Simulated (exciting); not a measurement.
# Ge (Fd-3m) in exciting: equation of state

How stiff is Ge in PBE, and what volume does it want? The cell is scaled to several volumes.

Everything below comes from runs of exciting sodium. Logs are shortened: lines on timing, memory, paths and dates and some standing lists are left out, and cuts for length are marked.

**1. Starting point**

Symmetry: Fd-3m, No. 227, cubic system. The conventional cell has a = 5.658 Å, b = 5.658 Å, c = 5.658 Å, α = 90.00°, β = 90.00°, γ = 90.00°. Ge (site symmetry -43m) has 4 Ge at 2.45 Å as nearest neighbours.

**2. Equation of state, PBE, 21.28 Å³/atom (volume scaled by 0.94)**

Input file input.xml:

```xml
<input>
  <title>Ge</title>
  <structure speciespath="./" tshift="false">
    <crystal scale="1">
      <basevect>0.000000000000 5.236735221593 5.236735221593</basevect>
      <basevect>5.236735221593 0.000000000000 5.236735221593</basevect>
      <basevect>5.236735221593 5.236735221593 0.000000000000</basevect>
    </crystal>
    <species speciesfile="Ge.xml" rmt="2">
      <atom coord="0.750000000000 0.750000000000 0.750000000000"/>
      <atom coord="0.500000000000 0.500000000000 0.500000000000"/>
    </species>
  </structure>
  <groundstate do="fromscratch" ngridk="8 8 8" rgkmax="9" gmaxvr="14" lmaxapw="10" lmaxmat="10" lmaxvr="8" xctype="GGA_PBE" stype="Fermi Dirac" swidth="0.00183747" nempty="10" ValenceRelativity="iora*" epsengy="1e-05" epspot="1e-05" maxscl="60" outputlevel="normal"/>
</input>
```

Potentials or basis: all-electron LAPW+lo, shipped species files, valence relativity iora*.

Started as:

```console
$ OMP_NUM_THREADS=1 exciting_smp
```

INFO.OUT:

```text
================================================================================
EXCITING SODIUM started
All units are atomic (Hartree, Bohr, etc.)
================================================================================

********************************************************************************
* Ground-state run starting from atomic densities                              *
********************************************************************************

++++++++++++++++++++++++++++++++++++++++++++++++++++++++++++++++++++++++++++++++
+ Starting initialization                                                      +
++++++++++++++++++++++++++++++++++++++++++++++++++++++++++++++++++++++++++++++++

 Lattice vectors (cartesian) :
      0.0000000000      5.2367352216      5.2367352216
      5.2367352216      0.0000000000      5.2367352216
      5.2367352216      5.2367352216      0.0000000000

 Reciprocal lattice vectors (cartesian) :
     -0.5999143590      0.5999143590      0.5999143590
      0.5999143590     -0.5999143590      0.5999143590
      0.5999143590      0.5999143590     -0.5999143590

 Unit cell volume                           :     287.2181251649
 Brillouin zone volume                      :       0.8636300836

 Species :    1 (Ge)
     parameters loaded from                 :    Ge.xml
     name                                   :    germanium
     nuclear charge                         :     -32.00000000
     electronic charge                      :      32.00000000
     atomic mass                            :  132359.93290000
     muffin-tin radius                      :       2.00000000
     # of radial points in muffin-tin       :     350

     atomic positions (lattice) :
       1 :   0.75000000  0.75000000  0.75000000
       2 :   0.50000000  0.50000000  0.50000000

 Total number of atoms per unit cell        :       2

 Spin treatment                             :    spin-unpolarised

 Number of Bravais lattice symmetries       :      48
 Number of crystal symmetries               :      24

 k-point grid                               :       8    8    8
 Total number of k-points                   :      43
 k-point set is reduced with crystal symmetries

 R^MT_min * |G+k|_max (rgkmax)              :       9.00000000
 Species with R^MT_min                      :       1 (Ge)
 Maximum |G+k| for APW functions            :       4.50000000
 Maximum |G| for potential and density      :      14.00000000

 G-vector grid sizes                        :      36    36    36
 Total number of G-vectors                  :   13371

 Maximum angular momentum used for
     APW functions                          :      10
     computing H and O matrix elements      :      10
     potential and density                  :       8
     inner part of muffin-tin               :       2

 Total nuclear charge                       :     -64.00000000
 Total electronic charge                    :      64.00000000
 Total core charge                          :      36.00000000
 Total valence charge                       :      28.00000000

 Number of empty states                     :      10
 Total number of valence states             :      25

 Maximum Hamiltonian size                   :     487
 Maximum number of plane-waves              :     459
 Total number of local-orbitals             :      28

 Exchange-correlation type                  :      20
     Perdew-Burke-Ernzerhof, Phys. Rev. Lett. 77, 3865 (1996)
     Generalised gradient approximation (GGA)

 Smearing scheme                            :    Fermi-Dirac
 Smearing width                             :       0.00183747

 Using multisecant Broyden potential mixing

++++++++++++++++++++++++++++++++++++++++++++++++++++++++++++++++++++++++++++++++
+ Ending initialization                                                        +
++++++++++++++++++++++++++++++++++++++++++++++++++++++++++++++++++++++++++++++++

********************************************************************************
* Groundstate module started                                                   *
********************************************************************************
 Output level for this task is set to normal

++++++++++++++++++++++++++++++++++++++++++++++++++++++++++++++++++++++++++++++++
+ Self-consistent loop started                                                 +
++++++++++++++++++++++++++++++++++++++++++++++++++++++++++++++++++++++++++++++++
 Density and potential initialised from atomic data

++++++++++++++++++++++++++++++++++++++++++++++++++++++++++++++++++++++++++++++++
+ SCF iteration number :    1                                                  +
++++++++++++++++++++++++++++++++++++++++++++++++++++++++++++++++++++++++++++++++
 Total energy                               :     -4198.66940299
 _______________________________________________________________
 Fermi energy                               :         0.23436882
 Kinetic energy                             :      4286.73819462
 Coulomb energy                             :     -8325.84373651
 Exchange energy                            :      -156.43154780
 Correlation energy                         :        -3.13231331

 DOS at Fermi energy (states/Ha/cell)       :         0.14527006

 Electron charges :
     core                                   :        36.00000000
     core leakage                           :         0.00644683
     valence                                :        28.00000000
     interstitial                           :         4.76630222
     charge in muffin-tin spheres :
                  atom     1    Ge          :        29.61684889
                  atom     2    Ge          :        29.61684889
     total charge in muffin-tins            :        59.23369778
     total charge                           :        64.00000000

++++++++++++++++++++++++++++++++++++++++++++++++++++++++++++++++++++++++++++++++
+ SCF iteration number :    2                                                  +
++++++++++++++++++++++++++++++++++++++++++++++++++++++++++++++++++++++++++++++++
 Total energy                               :     -4198.64308384
 _______________________________________________________________
 Fermi energy                               :         0.23637580
 Kinetic energy                             :      4286.83827513
 Coulomb energy                             :     -8325.91026507
 Exchange energy                            :      -156.43837321
 Correlation energy                         :        -3.13272068

 DOS at Fermi energy (states/Ha/cell)       :         0.19295698

 Electron charges :
     core                                   :        36.00000000
     core leakage                           :         0.00642700
     valence                                :        28.00000000
     interstitial                           :         4.77783561
     charge in muffin-tin spheres :
                  atom     1    Ge          :        29.61108372
                  atom     2    Ge          :        29.61108067
     total charge in muffin-tins            :        59.22216439
     total charge                           :        64.00000000
[... 281 lines left out ...]
 RMS change in effective potential (target) :  0.242796E-08  ( 0.100000E-04)
 Absolute change in total energy   (target) :  0.297819E-06  ( 0.100000E-04)
 Charge distance                   (target) :  0.328246E-08  ( 0.100000E-04)

++++++++++++++++++++++++++++++++++++++++++++++++++++++++++++++++++++++++++++++++
+ SCF iteration number :   13                                                  +
++++++++++++++++++++++++++++++++++++++++++++++++++++++++++++++++++++++++++++++++
 Total energy                               :     -4198.18766790
 _______________________________________________________________
 Fermi energy                               :         0.24027157
 Kinetic energy                             :      4287.05926746
 Coulomb energy                             :     -8325.67707316
 Exchange energy                            :      -156.43633275
 Correlation energy                         :        -3.13352945

 DOS at Fermi energy (states/Ha/cell)       :         0.35629708

 Electron charges :
     core                                   :        36.00000000
     core leakage                           :         0.00638589
     valence                                :        28.00000000
     interstitial                           :         4.80660972
     charge in muffin-tin spheres :
                  atom     1    Ge          :        29.59669763
                  atom     2    Ge          :        29.59669265
     total charge in muffin-tins            :        59.19339028
     total charge                           :        64.00000000

 RMS change in effective potential (target) :  0.401654E-08  ( 0.100000E-04)
 Absolute change in total energy   (target) :  0.904004E-06  ( 0.100000E-04)
 Charge distance                   (target) :  0.102061E-08  ( 0.100000E-04)

++++++++++++++++++++++++++++++++++++++++++++++++++++++++++++++++++++++++++++++++
| Convergency criteria checked for the last 2 iterations                       +
| Convergence targets achieved. Performing final SCF iteration                 +
++++++++++++++++++++++++++++++++++++++++++++++++++++++++++++++++++++++++++++++++
 Total energy                               :     -4198.18766823
 _______________________________________________________________
 Fermi energy                               :         0.24027157
 Kinetic energy                             :      4287.05926730
 Coulomb energy                             :     -8325.67707332
 Exchange energy                            :      -156.43633276
 Correlation energy                         :        -3.13352945

 DOS at Fermi energy (states/Ha/cell)       :         0.35629708

 Electron charges :
     core                                   :        36.00000000
     core leakage                           :         0.00638589
     valence                                :        28.00000000
     interstitial                           :         4.80660971
     charge in muffin-tin spheres :
                  atom     1    Ge          :        29.59669763
                  atom     2    Ge          :        29.59669265
     total charge in muffin-tins            :        59.19339029
     total charge                           :        64.00000000

++++++++++++++++++++++++++++++++++++++++++++++++++++++++++++++++++++++++++++++++
+ Self-consistent loop stopped                                                 +
++++++++++++++++++++++++++++++++++++++++++++++++++++++++++++++++++++++++++++++++
 STATE.OUT is written

********************************************************************************
* Groundstate module stopped                                                   *
********************************************************************************

================================================================================
| EXCITING SODIUM stopped                                                      =
================================================================================
```

Wall time 2.4 min (1 thread of Arm Neoverse V2, shared host); peak memory 0.14 GiB.

Results:

* Free energy: -114238.5063 eV
* Band gap on the k mesh: 0.38 eV, indirect (least direct gap 0.61 eV)
* All electrons inside the program's atomic spheres: Ge 29.60 (radii Ge 2.0 bohr)

**3. Equation of state, PBE, 21.73 Å³/atom (volume scaled by 0.96)**

Edit input.xml of step 2 so:

```diff
@@ -4,5 +4,5 @@
     <crystal scale="1">
-      <basevect>0.000000000000 5.236735221593 5.236735221593</basevect>
-      <basevect>5.236735221593 0.000000000000 5.236735221593</basevect>
-      <basevect>5.236735221593 5.236735221593 0.000000000000</basevect>
+      <basevect>0.000000000000 5.273614853780 5.273614853780</basevect>
+      <basevect>5.273614853780 0.000000000000 5.273614853780</basevect>
+      <basevect>5.273614853780 5.273614853780 0.000000000000</basevect>
     </crystal>
```

Potentials or basis: all-electron LAPW+lo, shipped species files, valence relativity iora*.

Started as:

```console
$ OMP_NUM_THREADS=1 exciting_smp
```

It took 2.5 min on 1 thread of Arm Neoverse V2, shared host; peak memory 0.14 GiB.

The run converged. Its results:

```
Free energy                                       : -114238.5513 eV
Band gap on the k mesh                            : 0.31 eV, indirect (least direct gap 0.41 eV)
All electrons inside the program's atomic spheres : Ge 29.58 (radii Ge 2.0 bohr)
```

**4. Equation of state, PBE, 22.19 Å³/atom (volume scaled by 0.98)**

Edit input.xml of step 3 so:

```diff
@@ -4,5 +4,5 @@
     <crystal scale="1">
-      <basevect>0.000000000000 5.273614853780 5.273614853780</basevect>
-      <basevect>5.273614853780 0.000000000000 5.273614853780</basevect>
-      <basevect>5.273614853780 5.273614853780 0.000000000000</basevect>
+      <basevect>0.000000000000 5.309985760734 5.309985760734</basevect>
+      <basevect>5.309985760734 0.000000000000 5.309985760734</basevect>
+      <basevect>5.309985760734 5.309985760734 0.000000000000</basevect>
     </crystal>
```

Started as:

```console
$ OMP_NUM_THREADS=1 exciting_smp
```

Wall time 2.6 min (1 thread of Arm Neoverse V2, shared host); peak memory 0.14 GiB.

Results (log left out):

```
Free energy                                       : -114238.5856 eV
Band gap on the k mesh                            : 0.22 eV, direct
All electrons inside the program's atomic spheres : Ge 29.57 (radii Ge 2.0 bohr)
```

**5. Equation of state, PBE, 22.64 Å³/atom**

Edit input.xml of step 4 so:

```diff
@@ -4,5 +4,5 @@
     <crystal scale="1">
-      <basevect>0.000000000000 5.309985760734 5.309985760734</basevect>
-      <basevect>5.309985760734 0.000000000000 5.309985760734</basevect>
-      <basevect>5.309985760734 5.309985760734 0.000000000000</basevect>
+      <basevect>0.000000000000 5.345865131215 5.345865131215</basevect>
+      <basevect>5.345865131215 0.000000000000 5.345865131215</basevect>
+      <basevect>5.345865131215 5.345865131215 0.000000000000</basevect>
     </crystal>
```

Started as:

```console
$ OMP_NUM_THREADS=1 exciting_smp
```

Run time: 2.7 min. Hardware: 1 thread of Arm Neoverse V2, shared host; peak memory 0.14 GiB.

Results (log left out):

| Item | Value |
| --- | --- |
| Free energy | -114238.6102 eV |
| Band gap on the k mesh | none (metal or under the smearing width) |
| All electrons inside the program's atomic spheres | Ge 29.56 (radii Ge 2.0 bohr) |

**6. Equation of state, PBE, 23.09 Å³/atom (volume scaled by 1.02)**

Edit input.xml of step 5 so:

```diff
@@ -4,5 +4,5 @@
     <crystal scale="1">
-      <basevect>0.000000000000 5.345865131215 5.345865131215</basevect>
-      <basevect>5.345865131215 0.000000000000 5.345865131215</basevect>
-      <basevect>5.345865131215 5.345865131215 0.000000000000</basevect>
+      <basevect>0.000000000000 5.381269243323 5.381269243323</basevect>
+      <basevect>5.381269243323 0.000000000000 5.381269243323</basevect>
+      <basevect>5.381269243323 5.381269243323 0.000000000000</basevect>
     </crystal>
```

Potentials or basis: all-electron LAPW+lo, shipped species files, valence relativity iora*.

Started as:

```console
$ OMP_NUM_THREADS=1 exciting_smp
```

Run time: 2.8 min. Hardware: 1 thread of Arm Neoverse V2, shared host; peak memory 0.14 GiB.

The run converged. Its results:

| Item | Value |
| --- | --- |
| Free energy | -114238.6269 eV |
| Band gap on the k mesh | none (metal or under the smearing width) |
| All electrons inside the program's atomic spheres | Ge 29.55 (radii Ge 2.0 bohr) |

**7. Equation of state, PBE, 23.54 Å³/atom (volume scaled by 1.04)**

Edit input.xml of step 6 so:

```diff
@@ -4,5 +4,5 @@
     <crystal scale="1">
-      <basevect>0.000000000000 5.381269243323 5.381269243323</basevect>
-      <basevect>5.381269243323 0.000000000000 5.381269243323</basevect>
-      <basevect>5.381269243323 5.381269243323 0.000000000000</basevect>
+      <basevect>0.000000000000 5.416213529319 5.416213529319</basevect>
+      <basevect>5.416213529319 0.000000000000 5.416213529319</basevect>
+      <basevect>5.416213529319 5.416213529319 0.000000000000</basevect>
     </crystal>
```

Started as:

```console
$ OMP_NUM_THREADS=1 exciting_smp
```

It took 2.9 min on 1 thread of Arm Neoverse V2, shared host; peak memory 0.14 GiB.

The run converged. Its results:

```
Free energy                                       : -114238.6356 eV
Band gap on the k mesh                            : none (metal or under the smearing width)
All electrons inside the program's atomic spheres : Ge 29.54 (radii Ge 2.0 bohr)
```

**8. Equation of state, PBE, 24.00 Å³/atom (volume scaled by 1.06)**

Edit input.xml of step 7 so:

```diff
@@ -4,5 +4,5 @@
     <crystal scale="1">
-      <basevect>0.000000000000 5.416213529319 5.416213529319</basevect>
-      <basevect>5.416213529319 0.000000000000 5.416213529319</basevect>
-      <basevect>5.416213529319 5.416213529319 0.000000000000</basevect>
+      <basevect>0.000000000000 5.450712634767 5.450712634767</basevect>
+      <basevect>5.450712634767 0.000000000000 5.450712634767</basevect>
+      <basevect>5.450712634767 5.450712634767 0.000000000000</basevect>
     </crystal>
```

Started as:

```console
$ OMP_NUM_THREADS=1 exciting_smp
```

Wall time 3 min (1 thread of Arm Neoverse V2, shared host); peak memory 0.14 GiB.

It converged, with:

- Free energy: -114238.6378 eV
- Band gap on the k mesh: none (metal or under the smearing width)
- All electrons inside the program's atomic spheres: Ge 29.52 (radii Ge 2.0 bohr)

Caveat: the log's total energy holds no entropy term; the free energy is that total less TS from the occupations.

**9. Equation of state, PBE**

Potentials or basis: all-electron LAPW+lo, shipped species files, valence relativity iora*.

No new run: the results of the series are fitted here.

Results:

| Quantity | Value |
| --- | --- |
| Equilibrium volume | 23.93 Å³/atom (rough: see the caveat) |
| Bulk modulus | 57 GPa (rough) |

Energy against volume, from the lowest point:
```tsv
volume (Å³/atom)	energy (meV/atom)
21.281	65.71
21.733	43.25
22.186	26.08
22.639	13.78
23.092	5.46
23.545	1.09
23.997	0.00
```

Caveat: the minimum lies near or beyond the end of the volumes run.
